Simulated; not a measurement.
Turn this script for the program through its Python package into the input file that the command-line program reads.

The script, `run_dfpt.py`:
```python
# -*- coding: utf-8 -*-
'''Zone-centre and zone-boundary phonons of SrGa2 by linear response.'''

from pathlib import Path

import dft
import numpy as np

lattice = dft.Lattice.of(
    (4.30786, 0.0, 0.0),
    (-2.15393, 3.73072, 0.0),
    (0.0, 0.0, 4.80054),
)
sites = [
    ('Sr', (0.0, 0.0, 0.0)),
    ('Ga', (1 / 3, 2 / 3, 0.5)),
    ('Ga', (2 / 3, 1 / 3, 0.5)),
]
xtal = dft.Crystal(lattice=lattice)
for symbol, position in sites:
    xtal = xtal.atom(symbol, position)

job = xtal.calculation()
job = job.occupations('fermi_dirac')
job = job.pseudopotentials('paw')
job = job.functional('pbesol')
job = job.basis(34 * dft.Ry)
job = job.kpoints(8, 8, 6)
job = job.phonons('dfpt', points=[(0, 0, 0), (0.5, 0, 0)])
out = job.run(threads=1, runs_dir='runs')
ph = out.phonons

for q in ph.qpoints:
    print('q =', np.round(q.q_frac, 3), '1/cm:', ' '.join(f'{w:.1f}' for w in q.omega_inv_cm))
```

```console
$ python run_dfpt.py
q = [0. 0. 0.] 1/cm: -0.0 0.0 0.0 69.1 94.4 94.4 119.1 223.7 223.7
q = [0.5 0.  0. ] 1/cm: 74.4 77.3 83.8 85.4 97.5 102.4 158.1 194.4 224.5
```

`input.yaml`:
```yaml
crystal:
  lattice:
    - [4.30786, 0.0, 0.0]
    - [-2.15393, 3.73072, 0.0]
    - [0.0, 0.0, 4.80054]
  atoms:
    - { symbol: Sr, position: [0.0, 0.0, 0.0] }
    - { symbol: Ga, position: [0.3333333333333333, 0.6666666666666666, 0.5] }
    - { symbol: Ga, position: [0.6666666666666666, 0.3333333333333333, 0.5] }
basis:
  ecutwfc: 462.593566181796
kpoints:
  mp_grid:
    grid: [8, 8, 6]
hamiltonian:
  xc: pbesol
  pseudopotentials:
    kind: paw
scf:
  occupations:
    method: fermi_dirac
phonons:
  method: dfpt
  qpoints:
    - [0.0, 0.0, 0.0]
    - [0.5, 0.0, 0.0]
```

The cell isn't relaxed first, so the values belong to this volume. For a metal this k-point mesh is coarse: on a finer one energies can move by several to tens of meV an atom and pressures by half a GPa or more, differences at one mesh by less. This cell is a computed structure, which may not be the phase found in nature. The structure is taken as given; imaginary modes can come from an unrelaxed or unstable start. Phonons of metals also depend on mesh and smearing. The whole script took 2.4 min on 1 thread of Arm Neoverse V2, with other jobs on the host, peak memory 1 GiB.

(A comment or docstring line of the script was reworded after the run, the code is as it ran; lines on the test bed's own set-up are left out of the output.)
